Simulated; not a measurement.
NbW under changes of volume

One of the cells (16.911 Å³/atom); the others are scaled copies at fixed shape and fractional positions:

```xyz
2
Lattice="1.6174 -2.2736 0.0000 1.6174 2.2736 0.0000 0.0000 0.0000 4.5985" Properties=species:S:1:pos:R:3 pbc="T T T"
W     1.6174    0.0000    2.2992
Nb    0.0000    0.0000    0.0000
```

The cell comes from a database or a generator and needn't be the stable form of this composition.

| Property | Result |
| --- | --- |
| Program | unnamed code |
| Functional | PBEsol |
| Potentials or basis | all-electron LAPW, scalar-relativistic |
| Cutoff | 295 eV (chosen from the basis error) |
| Basis error allowed | 0.0005 eV/atom |
| k mesh | 10 × 10 × 6 |
| Occupations | fermi-dirac, width 0.05 eV |
| Spin | no spin polarisation |

```csv
volume (Å³/atom),energy over the lowest point (meV/atom),pressure (GPa)
15.896,?,?
16.234,0.95,3.1
16.572,0.00,-2.1
16.911,9.50,-6.7
17.249,28.38,-10.9
17.587,55.69,-14.7
17.925,90.58,-18.1
```

**Question.** What does the run at 15.896 Å³/atom give?

**Answer.** Energy over the lowest point 13.53 meV/atom; pressure 8.9 GPa.

Worked out: A Birch-Murnaghan fit of order 3 (a polynomial in V^(-2/3)) to the other rows has its minimum at 16.43 Å³/atom with B0 = V·E''(V) = 251 GPa and B' = 4.2 at fixed shape and positions, which overstates the stiffness. It gives 13.51 meV/atom at 15.896 Å³/atom, against the run's 13.53, and -dE/dV = 8.9 GPa, against 8.9.

Energies are extrapolated to zero smearing.

Cost: 7 timed runs behind this (PBEsol single point; inputs of 2 atoms) took 72 to 73 s of wall time each (median 72 s), on one thread of Arm Neoverse V1. Launch command: `dft run input.yaml --threads 1 --pin off --max-ram 3072MiB --backend cpu --events-out ev --progress --plain --runs-dir out`. The hosts were shared, and the program was a development build.
